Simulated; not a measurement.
Runs of the program on NaCl. The structure is cubic, space group Fm-3m (No. 225). Conventional cell: a = 5.588 Å, b = 5.588 Å, c = 5.588 Å, α = 90.00°, β = 90.00°, γ = 90.00°. Around Cl (site symmetry m-3m) lie 6 Na at 2.79 Å. Around Na (site symmetry m-3m) lie 6 Cl at 2.79 Å. The cell is a database's computed one.

| task | level | potentials or basis | cell | k mesh | cutoff (eV) | basis error allowed | gap on the mesh (eV) | pressure (GPa) |
| --- | --- | --- | --- | --- | --- | --- | --- | --- |
| relaxation of cell and atoms | RPBE+D3(BJ) | all-electron LAPW, scalar-relativistic | relaxed | 8 × 8 × 8 | - | 0.001 eV/atom | (b) | 0.0 |
| single point | HSE06 | all-electron PAW datasets made for the crystal | as given | 6 × 6 × 6 | 200 | - | 6.60 | - |
| band structure | r2SCAN | all-electron LAPW, scalar-relativistic | as given | 8 × 8 × 8 | 169 | 0.001 eV/atom | (a) | 0.3 |
| phonons | LDA | all-electron LAPW, scalar-relativistic | as given | 6 × 6 × 6 | 180 | 0.001 eV/atom | 4.80 | - |
| band structure | revPBE | all-electron LAPW, scalar-relativistic | as given | 8 × 8 × 8 | 169 | 0.001 eV/atom | 5.49 | 3.3 |

Alike in all rows: no spin polarisation; smearing fermi-dirac 0.05 eV.

Fill in the values left out.

(a) 6.01; (b) 6.46.

A k mesh can miss the band edges.

Not every run made on this cell is shown here.

Wall times: revPBE band structure (2 atoms), 5 s; r2SCAN band structure (2 atoms), 7.4 s; LDA phonon run, 9.5 s; RPBE+D3(BJ) cell relaxation (2 atoms), 12 s; HSE06 single point (2 atoms), 51 s. They ran on one thread of Arm Neoverse V1 or Arm Neoverse V2. The times give a sense of scale, and aren't a controlled comparison. The hosts were shared with other jobs. The program was a development build.
